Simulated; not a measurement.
## La on a Hf site in HfO2, calculated

Computed with a plane-wave PAW code (scalar-relativistic, PAW set soft_2): PBEsol, collinear spin where a state has unpaired electrons to hold, 420 eV cutoff, k-mesh 2×2×2 shifted by half a step.

The relaxed host crystal (Kohn–Sham gap 3.97 eV over the whole zone):

```
Hf O
1.0
     5.09568    0.00000   -0.00192
     0.00000    5.17706    0.00000
    -0.87839    0.00000    5.19689
Hf O
4 8
Direct
  0.27715 0.45705 0.70818
  0.72285 0.95705 0.79182
  0.72285 0.54295 0.29182
  0.27715 0.04295 0.20818
  0.44713 0.74182 0.97999
  0.55287 0.24182 0.52001
  0.55287 0.25818 0.02001
  0.44713 0.75818 0.47999
  0.07123 0.33734 0.34088
  0.92877 0.83734 0.15912
  0.92877 0.66266 0.65912
  0.07123 0.16266 0.84088
```

Supercell of 24 atoms, rows of the matrix [[-1,0,-1],[1,1,0],[1,-1,0]] times the cell vectors; La on a Hf site at (0.277, 0.457, 0.708) in fractions of the cell above. Atoms are relaxed at the host's cell; charged cells sit in a uniform background. The cell loses 1 of its 8 Hf, so this is a heavily doped crystal.

The defect was relaxed in the charges 0, -1. Distances from the La atom (Å), by shell of the perfect crystal:

| shell | perfect crystal | state A | state B |
| --- | --- | --- | --- |
| 2 O | 2.04 | 2.24 (2.22 to 2.26) | 2.24 (2.22 to 2.26) |
| 3 O | 2.14 (2.13 to 2.16) | 2.36 (2.29 to 2.43) | 2.36 (2.29 to 2.42) |
| 2 O | 2.23 | 2.39 (2.37 to 2.40) | 2.38 (2.37 to 2.40) |

| state | moment of the cell (μB) | moment on La (μB) | 4f electrons on La | gap of the cell on the mesh (eV) | carriers |
| --- | --- | --- | --- | --- | --- |
| A | 1.00 | 0.02 | 0.4 | 0.05 | in a band of the host or near its edge |
| B | 0.00 | 0.00 | – | 4.39 | none in the bands |

On this mesh the host's own supercell has a gap of 4.31 eV.

**Question.** Which state has which charge?

**Answer.** A has charge 0; B has charge -1.

At charge 0 a carrier lies in a band of the host or at its edge (levels aligned by the semicore states), so it isn't shown to be bound to the defect (semilocal functionals spread carriers too far and can miss a bound one), and no level is taken from that state. At charge 0 one O atom holds 0.19 μB, more than any other, so the carrier is partly trapped there.

**Question.** Which charge does the defect take as the Fermi level crosses the gap?

**Answer.** No transition between neighbouring charges can be given. Lowest charge for a Fermi level at mid gap: -1, at the conduction band bottom: -1 (among the charges 0, -1). With the Fermi level at the valence band top the state -1 costs 3.95 eV, and 1.97 eV with the Fermi level at mid gap, which lies 1.98 eV above the valence band top; atoms are taken from and to the elements' standard states.

No formation energy is given for the neutral state, since the neutral cell holds a carrier in a band.

Caveats: semilocal functionals make gaps too small, which shifts levels too; small supercell, so energies and levels can be off by tenths of an eV; only one start was made, so other minima are possible; the program doubts the potential alignment, as is usual in cells this small.

Run times: 6 of the runs behind this took 2.1 s to 2.1 min of wall time each (median 19 s), on 8 threads of AMD EPYC 9B14 (Zen 4). For example: PBEsol single point (24 atoms), 2.1 s; PBEsol cell relaxation (12 atoms), 19 s; PBEsol relaxation (2 runs, 24 atoms), 18 to 56 s each; PBEsol phonon run, 2.1 min. Launch command: `dft run input.yaml --threads 8 --pin off --max-ram 16384MiB --backend cpu --events-out ev --progress --plain --runs-dir out`. The times give a sense of scale, and aren't a controlled comparison. The machines were shared, so the times are rough. The program was a development build.
